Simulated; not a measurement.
CdAg: distorted cells

Level of theory: DFT PBE, scalar-relativistic, plane waves, PAW.

Cutoff 420 eV; k points 10×16×16 on the computed 2-atom cell (Γ-centred); Gaussian smearing, width 0.10 eV; no spin polarisation.

Reference cell:

```
Cd Ag
1.0
     4.75954    0.00000    0.00000
     0.00000    1.47540    2.70022
     0.00000   -1.47540    2.70022
Cd Ag
1 1
Direct
  0.50000 0.66056 0.66056
  0.00000 0.33944 0.33944
```

Each variant moves atoms of this cell by the vectors given, if any (Å), and then applies a symmetric strain (tensor components, Cartesian axes). The reference cell isn't relaxed at this level. Energies are per atom at zero smearing, counted from the lowest variant. Pressure is positive in compression.

1. no strain; moves: Cd1 (0.000, 0.375, 0.000)
2. strain (xx yy zz yz xz xy, %) -8.75 -4.43 2.41 0.00 0.00 0.00; moves: Cd1 (0.000, 0.000, -0.250); Ag2 (0.000, 0.000, 0.250)
3. strain (xx yy zz yz xz xy, %) -2.38 5.97 -3.68 0.00 0.00 2.82; moves: Cd1 (0.000, 0.000, 0.150); Ag2 (0.000, 0.000, -0.150)

```tsv
variant	ΔE (meV/atom)	P (GPa)	largest force (eV/Å)	space group
1	13.1	3.31	0.35	Pm
2	312.4	21.96	1.72	Amm2
3	0.0	3.48	0.18	C2
```

Time and hardware: 3 timed runs behind this (PBE single point; inputs of 2 atoms) needed 30 to 60 s of wall time each, on one thread (processor not recorded). The program was a development build.
